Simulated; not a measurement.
## Field gradients of KPO3 from run to run

Cell of run 1: a computed structure from the Materials Project (it need not be an observed phase), taken as it stands.

Space group Pnma (No. 62); a = 4.4453, b = 5.8168, c = 12.4259 Å.

| site | Wyckoff | site symmetry | x | y | z |
| --- | --- | --- | --- | --- | --- |
| K | 4c | .m. | 0.2320 | 0.7500 | 0.5925 |
| P | 4c | .m. | 0.6805 | 0.2500 | 0.6725 |
| O9 | 4c | .m. | 0.3338 | 0.2500 | 0.7101 |
| O13 | 8d | 1 | 0.2601 | 0.5297 | 0.3839 |

One atom of each set is listed.

All runs are DFT with the program (plane waves and PAW, scalar-relativistic unless spin–orbit coupling is named, Γ-centred meshes, Fermi–Dirac smearing where given) in this cell.

Run 1: PBE, atoms as given; 420 eV, 6×4×2 k-points, smearing 0.02 eV.
Run 2: r2SCAN, atoms as given; 500 eV, 6×4×2 k-points, smearing 0.02 eV.
Run 3: PBE, gradients read without the response of the cores, atoms as given; 420 eV, 6×4×2 k-points, smearing 0.02 eV.

| run | P V_zz (η) | O9 V_zz (η) | O13 V_zz (η) |
| --- | --- | --- | --- |
| 1 | -8.13 (0.57) | 12.83 (0.50) | 7.29 (0.19) |
| 2 | -8.49 (0.58) | 13.04 (0.50) | 7.42 (0.19) |
| 3 | ? | ? | ? |

V_zz in 10²¹ V/m²; 3 of the 4 sets of like atoms are followed.

Problem. Estimate the row of run 3.

Solution. P: -8.24 (0.57); O9: 13.20 (0.50); O13: 7.55 (0.19). It lies nearest to run 2, from whose tensors on these sites it differs by 0.25 at most (largest principal value of the difference, on P). Taken one at a time, the response of the cores moves the tensors on these sites by up to 0.37 (largest principal value of the change, on O9), the functional (r2SCAN with its higher cutoff) by 0.36 (P).

In runs 1, 3 the atoms aren't at the calculated equilibrium (largest force 0.94, 0.94 eV/Å).

Run times: 3 timed runs behind this (inputs of 20 atoms) needed 30 to 62 s of wall time each, on one thread of Intel Xeon 6975P-C (Granite Rapids). Launch command: `dft run input.yaml --threads 1 --pin off --max-ram 2560MiB --backend cpu --events-out ev --progress --plain --runs-dir out`. The hosts were shared, and the program was a development build.
